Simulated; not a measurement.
Input and command of a calculation (plane waves; scalar-relativistic PAW potentials unless the input names others):

```yaml
crystal:
  lattice:
    - [5.1838316311, 0.0, 0.0]
    - [-1.302142591, 7.3973479574, 0.0]
    - [0.0, 0.0, 27.0175439266]
  atoms:
    - { symbol: Zr, position: [0.6981585881, 0.2835950475, 0.2832162968] }
    - { symbol: Si, position: [0.1670868407, 0.1722193451, 0.2795996537] }
    - { symbol: Si, position: [0.0253900687, 0.5964976949, 0.3135624491] }
    - { symbol: Si, position: [0.5242552166, 0.5966795851, 0.3140691255] }
    - { symbol: Si, position: [0.3797177953, -0.0146350406, 0.3293165384] }
    - { symbol: Zr, position: [0.8583154215, 0.909629891, 0.3446504167] }
    - { symbol: Zr, position: [0.2061255973, 0.3367469034, 0.3729818565] }
    - { symbol: Si, position: [0.6747749104, 0.2352035679, 0.3775519925] }
    - { symbol: Si, position: [0.5381284696, 0.6524782833, 0.4054677445] }
    - { symbol: Si, position: [0.0314589418, 0.6518682929, 0.4051843969] }
    - { symbol: Si, position: [0.8877946346, 0.0662596103, 0.4339162274] }
    - { symbol: Zr, position: [0.3605793482, 0.9659406894, 0.4371907765] }
    - { symbol: Zr, position: [0.7203068816, 0.4003378234, 0.46756334] }
    - { symbol: Si, position: [0.1955964237, 0.3062304821, 0.4718538507] }
    - { symbol: Si, position: [0.0476350793, 0.7155335575, 0.4998783503] }
    - { symbol: Si, position: [0.5435950739, 0.7141490224, 0.500121635] }
    - { symbol: Si, position: [0.3956337124, 0.1234521579, 0.5281461385] }
    - { symbol: Zr, position: [0.8709230349, 0.0293447327, 0.5324366764] }
    - { symbol: Zr, position: [0.2306508701, 0.463741979, 0.5628092082] }
    - { symbol: Si, position: [0.7034356346, 0.3634230055, 0.5660837647] }
    - { symbol: Si, position: [0.5597714051, 0.777814337, 0.5948155889] }
    - { symbol: Si, position: [0.0531019327, 0.7772043621, 0.5945322602] }
    - { symbol: Si, position: [0.9164552776, 0.194479108, 0.6224480234] }
    - { symbol: Zr, position: [0.3851047136, 0.092935808, 0.627018106] }
    - { symbol: Zr, position: [0.7329149882, 0.5200528091, 0.6553495849] }
    - { symbol: Si, position: [0.2115126748, 0.4443178702, 0.6706834894] }
    - { symbol: Si, position: [0.066975263, 0.8330031383, 0.6859308984] }
    - { symbol: Si, position: [0.5658402713, 0.833185112, 0.6864375609] }
    - { symbol: Si, position: [0.4241435944, 0.2574633202, 0.7204003334] }
    - { symbol: Zr, position: [0.8930719215, 0.1460876063, 0.716783716] }
basis:
  ecutwfc: 420
kpoints:
  mp_grid: { grid: [7, 5, 1] }
hamiltonian:
  xc: pbesol
scf:
  occupations: { method: gaussian, width: 0.1 }
  max_iter: 60
output:
  forces: true
  eigenvalues: true
efield:
  axis: 3
  dipole_correction: true
  ramp_width: 0.04
accuracy: many
```

```bash
dft run input.yaml --threads 4 --pin off --max-ram 10240MiB --backend cpu --events-out ev --progress --plain --runs-dir out
```

Task: What will the program do with this input?

Result: The program refuses it, because of a value of the wrong type (accuracy: not typed → "many"). Without that key it is accepted.

Abridged log:
```
Error: YAML parse error: error: line 53 column 1: unknown variant `many`, expected one of low, medium, high
  --> <input>:53:1
   |
51 |   dipole_correction: true
52 |   ramp_width: 0.04
53 | accuracy: many
   | ^ unknown variant `many`, expected one of low, medium, high
```